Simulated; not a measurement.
A sound run on NiSb (P63/mmc), volume scaled by 1.25 (DFT, PBE, PAW with the program's default frozen-core files, scalar-relativistic):

```yaml
crystal:
  lattice:
    - [4.2313097312, 0.0, 0.0]
    - [-2.1156548656, 3.6644217186, 0.0]
    - [0.0, 0.0, 5.5153528065]
  atoms:
    - { symbol: Ni, position: [0.0, 0.0, 0.0], spin: 1.5 }
    - { symbol: Ni, position: [0.0, 0.0, 0.5], spin: 1.5 }
    - { symbol: Sb, position: [0.3333333333, 0.6666666667, 0.25] }
    - { symbol: Sb, position: [0.6666666667, 0.3333333333, 0.75] }
magnetization:
  spin_polarized: true
kpoints:
  mp_grid: { grid: [10, 10, 7] }
scf:
  occupations: { method: fermi_dirac, width: 0.05 }
hamiltonian:
  xc: pbe
  pseudopotentials: { kind: paw }
output:
  forces: true
  stress: true
  eigenvalues: true
  populations: true
```

It converged in 13 iterations. The moments died out: the run ends unmagnetised. Pressure -13.36 GPa.

The input is then changed, output keys apart:

```diff
+  spin_orbit: true
+  max_iter: 50
-  pseudopotentials: { kind: paw }
+  pseudopotentials: { kind: nc }
```

Question: How does the run end?

Answer: The program refused the input. The fault put in on purpose is spin-orbit coupling on scalar files; the log may name another complaint first.
```
Error: 2 input errors — fix all and re-run
  1. inconsistent input (magnetization.spin_orbit, magnetization.noncollinear): true requires noncollinear: true — spin–orbit coupling acts on 2-spinor wavefunctions; set both flags
  2. inconsistent input (magnetization.spin_orbit, hamiltonian.pseudopotentials.kind): true requires a fully-relativistic hamiltonian.pseudopotentials.kind (nc_fr or paw_fr), or kind: all_electron without datasets and paw, which then solves Dirac's equation on LAPW. paw_fr resolves this project's PAW files (source: dft) by j as it reads them
```
